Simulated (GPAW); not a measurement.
Crystal: Mg2SiNi3.

```
CELL_PARAMETERS angstrom
2.47435 1.42856 3.65502
-2.47435 1.42856 3.65502
0.00000 -2.85713 3.65502
ATOMIC_POSITIONS crystal
Ni 0.00000 0.50000 0.50000
Ni 0.50000 0.00000 0.50000
Ni 0.50000 0.50000 0.00000
Si 0.50000 0.50000 0.50000
Mg 0.87469 0.87469 0.87469
Mg 0.12531 0.12531 0.12531
```

The cell comes from a database or a generator and needn't be the stable form of this composition.

Base run:

- Program: GPAW 26.7.0
- Functional: LDA
- Potentials or basis: the program's PAW data sets (release 1.2.1) made for this functional
- Cutoff: 800 eV
- Basis: pw
- k mesh: 5 × 5 × 5
- Occupations: fermi-dirac, width 0.05 eV
- Spin: collinear spin, ferromagnetic start
- Starting moments: [1.0, 1.0, 1.0, 0.0, 0.0, 0.0] μB

Its results: pressure -4.7 GPa; net moment 0.00 μB per cell; largest force 0.034 eV/Å.

**Question.** The run is repeated on the same cell with these changes: functional from LDA to PBEsol; potentials or basis from the program's PAW data sets (release 1.2.1) made for this functional to PAW data sets generated in the run's folder for this functional. What comes out?

**Answer.** Pressure 0.5 GPa; net moment 0.00 μB per cell; largest force 0.013 eV/Å.

Caveats: the stock nickel data set gives pressures a few GPa off other programs.

Not every run made on this cell is shown here.

Wall time of the runs with 6 atoms in the input: LDA band structure, 8.6 min; PBEsol band structure, 9.2 min. They ran on one thread of Arm Neoverse V2. The times give a sense of scale, and aren't a controlled comparison. The hosts were shared, so the times are rough.
